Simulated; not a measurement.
Input and command of a calculation (plane waves; scalar-relativistic PAW potentials unless the input names others):

```yaml
crystal:
  lattice:
    - [3.77075246, 0.03847, 0.03847]
    - [0.03847, 3.77075246, -0.03847]
    - [0.03847, -0.03847, 3.77075246]
  atoms:
    - { symbol: Ca, position: [0.0, 0.0, 0.0] }
    - { symbol: Tl, position: [0.5, 0.5, 0.5] }
basis:
  ecutwfc: 420
kpoints:
  mp_grid: { grid: [12, 12, 12], kspacing: 0.3 }
hamiltonian:
  xc: pbe
scf:
  occupations: { method: gaussian, width: 0.1 }
  max_iter: 50
output:
  forces: true
  eigenvalues: true
  stress: true
```

```bash
dft run input.yaml --threads 1 --pin off --max-ram 1331MiB --backend cpu --events-out ev --progress --plain --runs-dir out
```

Task: What is wrong with this input?

Result: The program refuses it, because of a mesh typed together with a spacing (kpoints.mp_grid.kspacing: not typed → 0.3). Without that key it is accepted.

Abridged log:
```
Error: invalid value for `kpoints.mp_grid.kspacing`: mutually exclusive with `grid` — set one or the other
```